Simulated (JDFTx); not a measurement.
## TiRu under changes of volume

One of the cells (14.425 Å³/atom); the others are scaled copies at fixed shape and fractional positions:

```
CELL_PARAMETERS angstrom
3.06700 0.00000 0.00000
0.00000 3.06700 0.00000
0.00000 0.00000 3.06700
ATOMIC_POSITIONS crystal
Ru 0.00000 0.00000 0.00000
Ti 0.50000 0.50000 0.50000
```

```yaml
Program: JDFTx 1.7.0 (patched build)
Functional: PBE
Potentials_or_basis: PseudoDojo-SR-PBE-0.5-standard
Cutoff: 1143 eV
Density_cutoff: 9143 eV
k_mesh: 9 × 9 × 9
Occupations: fermi-dirac, width 0.05 eV
Spin: no spin polarisation
```

| volume (Å³/atom) | energy over the lowest point (meV/atom) | pressure (GPa) |
| --- | --- | --- |
| 13.559 | 62.87 | 19.7 |
| 13.848 | 32.72 | 13.7 |
| 14.136 | 12.86 | 8.3 |
| 14.425 | ? | ? |
| 14.713 | 0.00 | -0.9 |
| 15.002 | 5.25 | -4.9 |
| 15.290 | 17.25 | -8.4 |

Problem. What does the run at 14.425 Å³/atom give?

Solution. Energy over the lowest point 2.26 meV/atom; pressure 3.4 GPa.

Worked out: A Birch-Murnaghan fit of order 3 (a polynomial in V^(-2/3)) to the other rows has its minimum at 14.65 Å³/atom with B0 = V·E''(V) = 216 GPa and B' = 4.3. It gives 2.26 meV/atom at 14.425 Å³/atom, against the run's 2.26, and -dE/dV = 3.5 GPa, against 3.4.

Energies are extrapolated to zero smearing.

Time and hardware: 7 timed runs behind this (PBE equation of state; inputs of 2 atoms) needed 80 s to 1.7 min of wall time each (median 83 s), on one thread of Arm Neoverse V2. Launch command: `jdftx -c 1 -i TiRu.in -o TiRu.out`. The hosts were shared with other jobs, which can slow a run.
